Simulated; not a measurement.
# Energy landscape near a GaIr structure

All numbers below come from DFT PBE, scalar-relativistic, plane waves, PAW.

Cutoff 420 eV; k points 14×14×14 on the computed 2-atom cell (Γ-centred); Gaussian smearing, width 0.10 eV; no spin polarisation.

Reference cell:

```yaml
crystal:
  lattice:
    - [3.00400, 0.00000, 0.00000]
    - [0.00000, 3.00400, 0.00000]
    - [0.00000, 0.00000, 3.00400]
  atoms:
    - { symbol: Ga, position: [0.00000, 0.00000, 0.00000] }
    - { symbol: Ir, position: [0.50000, 0.50000, 0.50000] }
```

Each variant moves atoms of this cell by the vectors given, if any (Å), and then applies a symmetric strain (tensor components, Cartesian axes). The reference cell isn't relaxed at this level. Energies are per atom at zero smearing, counted from the lowest variant. Pressure is positive in compression.

1. strain (xx yy zz yz xz xy, %) -3.99 -3.99 -3.99 0.00 0.00 0.00
2. strain (xx yy zz yz xz xy, %) 4.61 4.61 4.61 0.00 0.00 0.00
3. strain (xx yy zz yz xz xy, %) 4.91 4.91 4.91 0.00 0.00 0.00

| result | ΔE (meV/atom) | P (GPa) |
| --- | --- | --- |
| A | 287.3 | 58.16 |
| B | 12.9 | -15.80 |
| C | 0.0 | -14.62 |

Question: Which variant gave which result?

Answer: A is 1, B is 3, C is 2. The pressure falls as the cell grows: from the smallest volume to the largest the variants are 1, 2, 3.

Spin–orbit coupling is left out, which can shift energies with elements as heavy as these.

Time and hardware: 3 timed runs behind this (PBE single point; inputs of 2 atoms) took 2.1 to 2.8 s of wall time each, on one thread (processor not recorded). The program was a development build.
